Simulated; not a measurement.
**SCF questions for SiO2**

SiO2 is taken as a measured crystal structure (space group P6_222), 9 atoms in the cell. Sizeable forces remain on the atoms, so the positions aren't those of the computed minimum. The computed pressure is over 10 GPa in size, so the cell is far from the computed equilibrium volume. Source: COD entry 9008092; the sample's temperature and pressure aren't taken into account, and it need not be the stable phase.

```yaml
crystal:
  lattice:
    - [5.01000, 0.00000, 0.00000]
    - [-2.50500, 4.33879, 0.00000]
    - [0.00000, 0.00000, 5.47000]
  atoms:
    - { symbol: Si, position: [0.50000, 0.00000, 0.00000] }
    - { symbol: Si, position: [0.50000, 0.50000, 0.33333] }
    - { symbol: Si, position: [0.00000, 0.50000, 0.66667] }
    - { symbol: O, position: [0.42460, 0.21230, 0.16667] }
    - { symbol: O, position: [0.21230, 0.42460, 0.50000] }
    - { symbol: O, position: [0.78770, 0.21230, 0.83333] }
    - { symbol: O, position: [0.57540, 0.78770, 0.16667] }
    - { symbol: O, position: [0.78770, 0.57540, 0.50000] }
    - { symbol: O, position: [0.21230, 0.78770, 0.83333] }
```

Atoms are numbered from 1 in the order listed.

Level of theory: DFT, PBE, PAW, plane waves, scalar-relativistic.

| Setting | Value |
| --- | --- |
| Plane-wave cutoff | 420 eV |
| k-point mesh | 5×5×4 (Γ-centred) |
| Occupations | Fermi–Dirac smearing, 0.03 eV |
| Spin | off |

The starting density is a sum of atomic densities corrected by a trained network, so it is already close to self-consistency.

Gaps of semilocal functionals run low against measured ones.

Default run: converged in 6 iterations, with a gap of 5.95 eV on the k-mesh. The search for lower states is off, and runs that name a mixer don't switch to direct minimisation.

Question: Change to Broyden, β 0.7, history 3, no preconditioner (limit 80 iterations). Does it converge, and to what?

Answer: Converged in 5 iterations: the same free energy.

Question: What happens with Fermi–Dirac width 0.01 eV, no switch to direct minimisation (limit 80 iterations)?

Answer: Converged in 6 iterations: free energy unchanged, zero-width estimate unchanged.

Question: What happens with linear mixing, β 0.2, no preconditioner (limit 80 iterations)?

Answer: Converged in 19 iterations: the same free energy.

Question: Change to linear mixing, β 0.2, Kerker (limit 80 iterations). Does it converge, and to what?

Answer: Converged in 47 iterations: the same free energy.

Question: Outcome with one k-point (Gamma), no switch to direct minimisation (limit 80 iterations)?

Answer: Converged in 7 iterations: free energy shifted by +118 meV/atom, forces change by up to 0.668 eV/Å, pressure 13.4 GPa against 14.0.

Question: Rank these settings by the iterations they needed, fewest first.
A. linear mixing, β 0.2, no preconditioner
B. linear mixing, β 0.2, Kerker
C. direct minimisation
D. default SCF settings

Answer: C (5), D (6), A (19), B (47).

Timing: 7 timed runs behind this (inputs of 9 atoms) took 0.47 to 8.4 s of wall time each (median 2.6 s), on 2 threads of Arm Neoverse V1. Launch command: `dft run input.yaml --threads 2 --pin off --max-ram 5120MiB --backend cpu --events-out ev --progress --plain --runs-dir out`. The hosts were shared, so the times are rough. The program was a development build.
